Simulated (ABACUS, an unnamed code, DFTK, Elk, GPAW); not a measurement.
**Equation of state of HfC under PBE**

```
Hf C
1.0
     0.00000    2.32500    2.32500
     2.32500    0.00000    2.32500
     2.32500    2.32500    0.00000
Hf C
1 1
Cartesian
  2.3250 2.3250 2.3250
  0.0000 0.0000 0.0000
```

The cell was scaled at fixed shape and fractions and run with GPAW, GPAW PAW data sets (gpaw-data 1.2.1), cutoff 800 eV; PBE, k mesh 10 × 10 × 10 on the cell of 2 atoms, fermi-dirac occupations of 0.05 eV, no spin polarisation, no spin-orbit coupling. Energies are those that the program minimises, any entropy of the smearing included. For a metal such a mesh isn't converged to the digits shown.

```csv
V (Å³/atom),energy over the lowest row (meV/atom)
11.8140,45.45
12.0654,21.19
12.3167,6.34
12.5681,0.00
12.8194,1.38
13.0708,?
13.3222,24.35
```

Question: Fit the third-order Birch-Murnaghan form, give V0, B0 and B′, and predict the energy left open.

Answer: With y = (V0/V)^(2/3), E = E0 + (9 V0 B0/16) [(y - 1)³ B′ + (y - 1)² (6 - 4y)]. Least squares through the rows shown give V0 = 12.6462 Å³/atom, E0 = -0.36 meV, B0 = 239.1 GPa (1 eV/Å³ = 160.218 GPa) and B′ = 4.03, with a largest miss of 0.02 meV. At V = 13.0708 the form with these constants gives 9.70 meV; the run gave 9.72 meV an atom. Other set-ups at this level, from all their volumes (Å³/atom, GPa): ABACUS, PseudoDojo NC SR 0.4.1 PBE standard, plane waves: V0 12.592, B0 236.8; the unnamed code, unnamed-code PAW (earlier soft set): V0 12.581, B0 233.6; DFTK, PseudoDojo SR PBE 0.4.1 standard (PBE): V0 12.593, B0 236.7; Elk, all-electron APW+lo, large basis: V0 12.585, B0 233.3. Measured volume: 12.5 Å³/atom (a printed reference work), so the fit lies +1.2 % from it. The runs are for a static lattice.

Wall times with 2 atoms in the input: PBE equation of state in the unnamed code, 12 s on one thread. The unnamed code was a development build.
